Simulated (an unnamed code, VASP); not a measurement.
# Two plane-wave programs on MgF2

```xyz
12
Lattice="4.8697 0.0000 0.0000 0.0000 4.8697 0.0000 0.0000 0.0000 4.8697" Properties=species:S:1:pos:R:3 pbc="T T T"
Mg    0.0000    2.4349    2.4349
Mg    2.4349    2.4349    0.0000
Mg    2.4349    0.0000    2.4349
Mg    0.0000    0.0000    0.0000
F     1.6601    0.7748    4.0950
F     0.7748    4.0950    1.6601
F     4.0950    1.6601    0.7748
F     3.2096    3.2096    3.2096
F     1.6601    1.6601    1.6601
F     0.7748    3.2096    4.0950
F     4.0950    0.7748    3.2096
F     3.2096    4.0950    0.7748
```

Alike in both runs: functional LDA; k mesh 4 × 4 × 4; occupations gaussian, width 0.1 eV; no spin polarisation.

The unnamed code relaxed the structure, and its values are those at the end. VASP's run is a single point on that final structure, the one shown.

|  | VASP | unnamed code |
| --- | --- | --- |
| version | VASP 6.6.1 | unnamed code |
| potentials or method | VASP PAW LDA potentials, release 64 (Mg, F) | scalar-relativistic, plane waves, PAW |
| plane-wave cutoff (eV) | 520 | 420 |
| valence electrons in the cell | 64 | 96 |

The unnamed code gave:

```
gap on the k mesh at the Fermi level (eV) : 7.09
least direct gap on the mesh (eV)         : 7.09
pressure (GPa)                            : 0.0
rms of the force components (eV/Å)        : 0.001
```

Question: Which values does VASP return?

Answer: gap on the k mesh at the Fermi level (eV): 7.05; least direct gap on the mesh (eV): 7.05; pressure (GPa): -2.0; rms of the force components (eV/Å): 0.004.

The two sets of potentials don't hold the same shells in valence. The unnamed code warned: «pseudo_functional_mismatch».

LDA gaps usually lie below the measured ones, often by a third to a half.

How long it took:

|  | unnamed code | VASP |
| --- | --- | --- |
| wall time | 3.2 s | not given |
| run on | 8 threads | 1 core |
| processor | Intel Xeon 6975P-C (Granite Rapids) | AMD EPYC 9R45 (Zen 5) |
| launch command | `dft run input.yaml --threads 8 --pin off --max-ram 22528MiB --backend cpu --events-out ev --progress --plain --runs-dir out` | `mpirun -np 1 vasp_std > vasp.out` |

Each run was timed once on a shared host, so it is rough. The unnamed code's time covers its whole relaxation, of 7 steps. The unnamed code was a development build. These times show the scale of the cost.
